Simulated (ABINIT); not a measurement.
Crystal: ScAs.

```xyz
2
Lattice="0.0000 2.7320 2.7320 2.7320 0.0000 2.7320 2.7320 2.7320 0.0000" Properties=species:S:1:pos:R:3 pbc="T T T"
As    2.7320    2.7320    2.7320
Sc    0.0000    0.0000    0.0000
```

Base run:

```yaml
Program: ABINIT 10.8.3 (patched build)
Functional: rPW86PBE
Potentials_or_basis: JTH PAW PBE v2.0
Cutoff: 408 eV
k_mesh: 8 × 8 × 8
Occupations: fermi-dirac, width 0.05 eV
Spin: no spin polarisation
```

Its results: band gap on the k mesh none (metal or under the smearing width); pressure 4.5 GPa.

Question: After a change of settings the same cell gave: band gap on the k mesh none (metal or under the smearing width); pressure 2.2 GPa. Which change was it?
A. functional from rPW86PBE to WC; spin from no spin polarisation to spin-orbit coupling, no magnetisation
B. functional from rPW86PBE to HCTH407
C. functional from rPW86PBE to AM05; spin from no spin polarisation to spin-orbit coupling, no magnetisation
D. functional from rPW86PBE to SCAN; cutoff from 408 eV to 490 eV; fine-grid cutoff from 816.342 eV to 979.61 eV

Answer: B.

Caveats: the PAW data sets were made with another functional, which shifts forces and pressure a little.

The runs don't all hold the same shells in valence.

Runs at the PBE level aren't shown here.

Timing: 7 timed runs behind this (inputs of 2 atoms) took 47 s to 7 min of wall time each (median 5.5 min), on one thread of Arm Neoverse V1 or Intel Xeon Platinum 8259CL (Skylake/Cascade Lake). Of these: HCTH407 band structure, 81 s; SCAN band structure, 7 min. Launch command: `abinit run.abi > log 2>&1`. Each time covers all that its run computed. The hosts were shared with other jobs.
